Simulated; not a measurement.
## ThH2: computed DOS

```
CELL_PARAMETERS angstrom
-2.05000 2.05000 2.51500
2.05000 -2.05000 2.51500
2.05000 2.05000 -2.51500
ATOMIC_POSITIONS crystal
Th 0.00000 0.00000 0.00000
H 0.75000 0.25000 0.50000
H 0.25000 0.75000 0.50000
```

The cell comes from COD entry 2310939, which wasn't checked; take it as a given geometry.

No spin–orbit coupling, which matters for the heavy atoms here.

All numbers below come from DFT, PBE, all-electron LAPW, scalar-relativistic.

Sampling and basis: a Γ-centred 8×8×8 k mesh, Fermi–Dirac smearing of 0.02 eV, basis error target 0.5 meV/atom, no spin polarisation.

States per eV and cell, averaged over 0.4 eV, from -7.8 to 0.4 eV, with energies (bin centres) from the Fermi level; empty bins are left out. The partial columns, the largest 3 alone, are projections on Löwdin-orthogonalised atomic shells (those that the program's projection atoms carry: the occupied ones and, for some elements, an empty d or f shell; other empty shells have no column), summed over atoms of an element. Weights on diffuse s and p shells depend on that basis and aren't pure angular character.

```csv
E (eV),total,Th 6d,H 1s,Th 5f
-7.7,0.06,0.00,0.02,0.00
-7.3,0.12,0.00,0.05,0.00
-6.9,0.20,0.01,0.08,0.00
-6.5,0.69,0.19,0.30,0.01
-6.1,1.21,0.43,0.53,0.02
-5.7,1.37,0.52,0.61,0.03
-5.3,1.30,0.56,0.59,0.03
-4.9,0.88,0.28,0.44,0.07
-4.5,2.12,0.56,1.14,0.19
-4.1,1.57,0.34,0.91,0.15
-3.7,0.43,0.06,0.27,0.05
-3.3,0.06,0.01,0.03,0.01
-2.9,0.01,0.00,0.00,0.00
-2.5,0.14,0.12,0.01,0.01
-2.1,0.38,0.32,0.01,0.02
-1.7,0.73,0.61,0.02,0.05
-1.3,0.95,0.77,0.02,0.10
-0.9,1.06,0.81,0.02,0.15
-0.5,1.10,0.82,0.02,0.19
-0.1,0.74,0.54,0.00,0.16
0.3,1.99,1.02,0.02,0.84
```

(1) Which of the resolved shells contributes most within 0.3 eV of the Fermi level?

(2) Where is the centre of the filled Th 6d states between -14 eV and the top of the filled states?

Answers

(1) Th 6d, with 66 % of all states there; Th 5f follows with 28 %.

(2) -2.82 eV from the Fermi level.

The run behind this (3 atoms in its input) took 15 s of wall time on one thread (processor not recorded). The program was a development build.
